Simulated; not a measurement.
## What is wrong with this input? (SnAu)

Intended: SnAu, r2SCAN, plane waves and PAW. The input:

```yaml
crystal:
  lattice:
    - [8.1522788116, -1.0e-10, 0.0]
    - [-4.0761394058, 7.0600805496, 0.0]
    - [0.0, 0.0, 10.4161745503]
  atoms:
    - { symbol: Sn, position: [0.3333333333, 0.6666666667, 0.25] }
    - { symbol: Sn, position: [0.6666666667, 0.3333333333, 0.75] }
    - { symbol: Au, position: [0.0, 0.0, 0.0] }
    - { symbol: Au, position: [0.0, 0.0, 0.5] }
basis:
  ecutwfc: 500
kpoints:
  mp_grid: { grid: [3, 3, 2] }
hamiltonian:
  xc: r2scan
scf:
  occupations: { method: gaussian, width: 0.1 }
  max_iter: 88
output:
  forces: true
  stress: true
  eigenvalues: true
```

Command:

```bash
dft run input.yaml --threads 1 --pin off --max-ram 2560MiB --backend cpu --events-out ev --progress --plain --runs-dir out
```

From the log (HF is the Harris–Foulkes energy, dr2 the density residual in eV):

```text
Pseudopotential: Au, paw, valence charge 19, recommended cutoff 500 eV (meta_gga)
Crystal: 4 atoms, lattice volume = 599.511 Å³
Basis set: ecut = 500 eV, 15163 PW (Γ), exchange–correlation on 240×240×320 points (64 copies of the dense FFT grid, shifted against one another)
Bands: 40, of which v1, the nominal top of the filled ones, is band 33 counted from 1 (32 counted from 0)
Symmetry: 24 space group operations
Space group: P63/mmc (ITA 194), of the structure as read, at distance tolerance 8.4e-5 Å
k-points: 6 of 18
PAW frozen core: Sn, regenerated for the run's functional (the file was generated under x = pbe(κ = 0.804, μ = 0.2195), c = pbe(β = 0.0667))
PAW frozen core: Au, regenerated for the run's functional (the file was generated under x = pbe(κ = 0.804, μ = 0.2195), c = pbe(β = 0.0667))
Initial density: superposition of atomic densities, corrected by the library's trained network
SCF iter   1: HF=-38393.021431 eV  Δρ=1.39e-2  dr2=7.80e0  dr2_τ=1.37e-1
SCF iter   2: HF=-38391.510565 eV  Δρ=2.08e-2  dr2=5.90e0  dr2_τ=2.94e0
SCF iter   3: HF=-38390.719997 eV  Δρ=6.95e-3  dr2=2.18e0  dr2_τ=1.55e-1
SCF iter   4: HF=-38390.749928 eV  Δρ=1.36e-2  dr2=6.23e0  dr2_τ=1.61e-1  recentre
   ...
SCF iter  14: HF=-38390.654017 eV  Δρ=3.59e-5  dr2=4.97e-5  dr2_τ=6.59e-7
SCF iter  15: HF=-38390.654014 eV  Δρ=7.65e-6  dr2=1.35e-6  dr2_τ=1.12e-8
SCF iter  16: F=-38390.654014 eV  HF=-38390.654014 eV  Δρ=1.89e-6  dr2=4.31e-8  dr2_τ=3.74e-9
SCF 1 converged in 16 iterations: F = -38390.654014 eV  dr2 = 4.31e-8
SCF converged after 16 iterations
Free energy (F): -38390.654014 eV
E sigma→0 (E₀):  -38390.577041 eV
Entropy (-TS):   -0.153946 eV (-38.487 meV/atom)
Fermi energy:    -1.824097 eV
--- Forces (eV/Å), atoms counted from 1 ---
  atom   1  Sn    -0.00000000     0.00000000     0.00000000
  atom   2  Sn    -0.00000000    -0.00000000     0.00000000
  atom   3  Au    -0.00000000     0.00000000     0.00000000
  atom   4  Au     0.00000000    -0.00000000     0.00000000
--- Stress (GPa, compression-positive) ---
       -1.024313       0.000000       0.000000
        0.000000      -1.024313       0.000000
        0.000000       0.000000      -0.696063
  P = ⅓ Tr σ = -0.9149 GPa (-9.149 kbar)
```

Question: Which fault does the input hold?
A. Lattice vectors in bohr read as angstrom
B. An atom left out of the cell, with fixed occupations
C. A charge on a gapped cell under fixed occupations
D. No spin polarisation on a magnet
E. A smearing wider than the gap allows

Answer: A. Every length is 1.89 times too long, so the atoms are nearly free. The cure is the vectors in angstrom.

Mended input, as a difference (which also takes the mesh and iteration limit of the reference run):

```diff
 crystal:
   lattice:
-    - [8.1522788116, -1.0e-10, 0.0]
-    - [-4.0761394058, 7.0600805496, 0.0]
-    - [0.0, 0.0, 10.4161745503]
+    - [4.3139984447, 0.0, 0.0]
+    - [-2.1569992223, 3.736032245, 0.0]
+    - [0.0, 0.0, 5.512]
 kpoints:
-  mp_grid: { grid: [3, 3, 2] }
+  mp_grid: { grid: [12, 12, 8] }
 scf:
-  max_iter: 88
```

The mended run converges, with a pressure of 3.44 GPa, no gap. The faulty run's energy lay 3.55 eV per atom higher.

Time of the mended run: 43 s on 1 thread of Intel(R) Xeon(R) Platinum 8259CL CPU @ 2.50GHz (Skylake/Cascade Lake) (shared host), peak memory 0.79 GiB.